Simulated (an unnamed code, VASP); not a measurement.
Two plane-wave programs on C3N4

INCAR

```
SYSTEM = C3N4
PREC     = Accurate       ! precision mode
ENCUT    = 520            ! plane-wave cutoff, eV
EDIFF    = 1E-6           ! SCF threshold, eV
ISMEAR   = 0              ! smearing method
SIGMA    = 0.02           ! smearing width, eV
LREAL    = .False.        ! projectors in reciprocal space
LASPH    = .True.         ! aspherical terms in the spheres
NELM     = 100            ! most SCF steps
ALGO     = Normal         ! electronic algorithm
ISIF     = 2              ! what is computed and relaxed
LWAVE    = .False.        ! write WAVECAR
LCHARG   = .False.        ! write CHGCAR
GGA      = PE             ! functional
```

Contents of KPOINTS:

```
regular mesh
0
Gamma
  8 8 8
  0 0 0
```

Contents of POSCAR:

```
C3N4
1.0
    3.4567650000      0.0000000000      0.0000000000
    0.0000000000      3.4567650000      0.0000000000
    0.0000000000      0.0000000000      3.4567650000
N C
4 3
Direct
    0.7543130000      0.2456870000      0.2456870000
    0.2456870000      0.7543130000      0.2456870000
    0.7543130000      0.7543130000      0.7543130000
    0.2456870000      0.2456870000      0.7543130000
    0.0000000000      0.5000000000      0.0000000000
    0.5000000000      0.0000000000      0.0000000000
    0.0000000000      0.0000000000      0.5000000000
```

input.yaml

```yaml
crystal:
  lattice:
    - [3.456765, 0.0, 0.0]
    - [0.0, 3.456765, 0.0]
    - [0.0, 0.0, 3.456765]
  atoms:
    - { symbol: "N", position: [0.754313, 0.245687, 0.245687] }
    - { symbol: "N", position: [0.245687, 0.754313, 0.245687] }
    - { symbol: "N", position: [0.754313, 0.754313, 0.754313] }
    - { symbol: "N", position: [0.245687, 0.245687, 0.754313] }
    - { symbol: C, position: [0.0, 0.5, 0.0] }
    - { symbol: C, position: [0.5, 0.0, 0.0] }
    - { symbol: C, position: [0.0, 0.0, 0.5] }
hamiltonian:
  xc: pbe
  pseudopotentials: { kind: paw }
kpoints:
  mp_grid: { grid: [8, 8, 8] }
scf:
  occupations: { method: gaussian, width: 0.02 }
output:
  forces: true
  stress: true
  eigenvalues: true
```

The cell comes from a database or a generator and needn't be the stable form of this composition.

Alike in both runs: task single point; functional PBE; k mesh 8 × 8 × 8; occupations gaussian, width 0.02 eV; no spin polarisation.

```csv
,VASP,unnamed code
version,VASP 6.6.1,unnamed code
potentials or method,"VASP PAW PBE potentials, release 64 (N, C)",unnamed-code PAW
plane-wave cutoff (eV),520,420
valence electrons in the cell,32,32
```

```tsv
	VASP	unnamed code	unnamed code less VASP
gap on the k mesh at the Fermi level (eV)	2.50	2.51	+0.018
least direct gap on the mesh (eV)	2.50	2.51	+0.018
pressure (GPa)	-0.2	-0.9	-0.71
rms of the force components (eV/Å)	0.001	0.003	+0.0026
```

Atom by atom the forces differ by 0.003 eV/Å (rms over components).

Caveats: the pressure holds a Pulay correction of +1.3 GPa for the finite cutoff (unnamed code). A k mesh can miss the band edges. As with any semilocal functional, this PBE gap is likely too small.

Cost of the runs:

|  | VASP | unnamed code |
| --- | --- | --- |
| wall time | not given | 1.8 s |
| run on | 1 core | 4 threads |
| processor | Intel Xeon 6975P-C (Granite Rapids) | Intel Xeon at 2.5 GHz (Skylake/Cascade Lake) |
| launch command | `mpirun -np 1 vasp_std > vasp.out` | `dft run input.yaml --threads 4 --pin off --max-ram 11264MiB --backend cpu --events-out ev --progress --plain --runs-dir out` |

Each time is that of a single run on a host shared with other jobs, which can slow it. A run may also have computed things that aren't shown. The unnamed code was a development build.
